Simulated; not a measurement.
TaF3:

```
Ta F
1.0
     3.90120    0.00000    0.00000
     0.00000    3.90120    0.00000
     0.00000    0.00000    3.90120
Ta F
1 3
Direct
  0.00000 0.00000 0.00000
  0.00000 0.00000 0.50000
  0.00000 0.50000 0.00000
  0.50000 0.00000 0.00000
```

- Program: an electronic-structure code
- Task: relaxation of cell and atoms
- Functional: revPBE
- Potentials or basis: built-in PAW
- Cutoff: 420 eV (not typed: the program's choice for these potentials)
- k mesh: 5 × 5 × 5
- Occupations: fermi-dirac, width 0.05 eV
- Spin: no spin polarisation

At the start: volume 14.84 Å³/atom.

Task: How do energy, volume and symmetry change on relaxing?

Result: It ends after 10 steps and the volume is 17.90 Å³/atom (+20.6 %); space group Pm-3m (No. 221, to 0.05 Å).

Step by step:
| step | energy change (eV) | largest force (eV/Å) | volume (Å³) |
| --- | --- | --- | --- |
| 1 | 0.0000 | 0.0000 | 59.37 |
| 2 | -0.7912 | 0.0000 | 68.73 |
| 3 | -0.7972 | 0.0000 | 69.75 |
| 4 | -0.7969 | 0.0000 | 69.95 |
| 5 | -0.8949 | 0.0000 | 69.95 |
| 6 | -0.9021 | 0.0000 | 71.23 |
| 7 | -0.9015 | 0.0000 | 71.54 |
| 8 | -0.9067 | 0.0000 | 71.54 |
| 9 | -0.9066 | 0.0000 | 71.59 |
| 10 | -0.9066 | 0.0000 | 71.59 |

Final structure:
```
Ta F
1.0
     4.15222    0.00000    0.00000
     0.00000    4.15222    0.00000
     0.00000    0.00000    4.15222
Ta F
1 3
Direct
  0.00000 0.00000 0.00000
  0.00000 0.00000 0.50000
  0.00000 0.50000 0.00000
  0.50000 0.00000 0.00000
```

Caveat: the volume moved by over 15 %; the plane-wave basis is chosen anew once the cell has moved, so the energies of steps on either side of that aren't comparable; the pressure holds a Pulay correction of +0.5 GPa for the finite cutoff; the PAW data sets come from PBE, with cores solved anew for the run's functional, which leaves a small shift of forces and pressure.

The revPBE cell relaxation behind this (4 atoms in its input) took 6.9 s (wall time) on 2 threads of Arm Neoverse V1, with a peak memory of 0.31 GiB. Launch command: `dft run input.yaml --threads 2 --pin off --max-ram 5632MiB --backend cpu --events-out ev --progress --plain --runs-dir out`. The host was shared, and the program was a development build.
